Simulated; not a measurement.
# What strain does to Rb2O (R-3m)

Rb2O (R-3m) from a database of computed structures, relaxed with r2SCAN. It is trigonal, R-3m (No. 166); conventional cell a = 4.766 Å, c = 11.715 Å, 25.61 Å³ an atom. Rb has 4 O at 2.92–2.93 Å; O has 8 Rb at 2.92–2.93 Å.

The axes x, y and z are those of this cell:
```yaml
crystal:
  lattice:
    - [2.38302, 1.37584, 3.90512]
    - [-2.38302, 1.37584, 3.90512]
    - [0.00000, -2.75168, 3.90512]
  atoms:
    - { symbol: Rb, position: [0.24996, 0.24996, 0.24996] }
    - { symbol: Rb, position: [0.75004, 0.75004, 0.75004] }
    - { symbol: O, position: [0.00000, 0.00000, 0.00000] }
```

Unstrained: The PBE gap is indirect, 1.488 eV (F to Γ), below the direct gap of 2.148 eV at Γ. With r2SCAN the valence top lies at F and the conduction bottom at Γ, 1.823 eV higher; the smallest vertical gap, at Γ, is 2.476 eV. HSE06 gives an indirect gap of 2.683 eV, from F to Γ; the least direct gap is 3.357 eV at Γ. Meshes: PBE 6×6×6, r2SCAN 6×6×6, HSE06 4×4×4. Strains are changes of length per length. After each strain the atoms were relaxed again with r2SCAN within the symmetry that the strain leaves, so tilts or polar shifts that break it weren't tested; points keep the names that they have in the unstrained zone. The values are computed, spin-unpolarised, and not measurements.

Changes of the least gap in eV (an overlap counts as a negative gap):

| strain | volume change (%) | space group | PBE | r2SCAN | HSE06 | energy rise, r2SCAN (meV/atom) |
| --- | --- | --- | --- | --- | --- | --- |
| isotropic -3.11 % on every length | -9.0 | R-3m | +0.322 | +0.326 | +0.371 | 22.0 |
| uniaxial -5.78 % along y | -5.8 | C2/m | +0.178 | +0.184 | +0.207 | 13.0 |

Isotropic -3.11 % on every length. HSE06: the gap goes from 2.683 to 3.054 eV (+0.371 eV). Stress change with r2SCAN, compression positive: xx +3.33, yy +3.33, zz +3.30 GPa. For HSE06, dE_g/d ln V = -3.9 eV over this step.

Uniaxial -5.78 % along y, other directions held. HSE06: the gap goes from 2.683 to 2.890 eV (+0.207 eV). Stress change with r2SCAN, compression positive: xx +1.21, yy +2.97, zz +1.74, yz +0.62 GPa.

The meshes of the hybrids are coarse, so their gaps aren't converged to the digits shown.

Wall times with 3 atoms in the input: PBE single point (3 runs), 1.5 to 3.3 s each; r2SCAN single point (3 runs), 3.8 to 7.2 s each; HSE06 single point (3 runs), 30 to 66 s each. They ran on 4 threads of AMD EPYC (Zen 3) or Arm Neoverse N1. Launch command of the longest: `dft run input.yaml --threads 4 --pin off --max-ram 4608MiB --backend cpu --events-out ev --progress --plain --runs-dir out`. The times give a sense of scale, and aren't a controlled comparison. The hosts were shared, and the program was a development build.
